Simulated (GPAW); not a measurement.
Ag:

```
CELL_PARAMETERS angstrom
0.00000 2.04275 2.04275
2.04275 0.00000 2.04275
2.04275 2.04275 0.00000
ATOMIC_POSITIONS crystal
Ag 0.00000 0.00000 0.00000
```

```yaml
Program: GPAW 26.7.0
Task: relaxation of cell and atoms
Functional: PBEsol
Dispersion: D3
Potentials_or_basis: PAW data sets generated in the run's folder for this functional
Cutoff: 600 eV
Basis: pw
k_mesh: 11 × 11 × 11
Occupations: fermi-dirac, width 0.05 eV
Spin: no spin polarisation
```

At the start: pressure -6.9 GPa; volume 17.05 Å³/atom.

Task: Where does the relaxation end?

Result: Over 4 steps the energy falls by 24.2 meV/atom and the volume is 16.03 Å³/atom (-6.0 %); space group Fm-3m (No. 225, to 0.05 Å).

Step by step:
| step | energy change (eV) | largest force (eV/Å) | pressure (GPa) | volume (Å³) |
| --- | --- | --- | --- | --- |
| 1 | 0.0000 | 0.0000 | -6.89 | 17.05 |
| 2 | -0.0179 | 0.0000 | -3.74 | 16.52 |
| 3 | -0.0241 | 0.0000 | 0.57 | 15.95 |
| 4 | -0.0242 | 0.0000 | -0.03 | 16.03 |

Final structure:
```
Ag
1.0
     0.00000    2.00112    2.00112
     2.00112    0.00000    2.00112
     2.00112    2.00112    0.00000
Ag
1
Direct
  0.00000 0.00000 0.00000
```

Caveat: the real-space grid changes only in steps as the cell moves; pairwise dispersion overbinds metals, which lowers pressure and volume.

Time and hardware: the PBEsol+D3 cell relaxation behind this took 38 s on one thread of Arm Neoverse V2. The host was shared, so the time is rough.
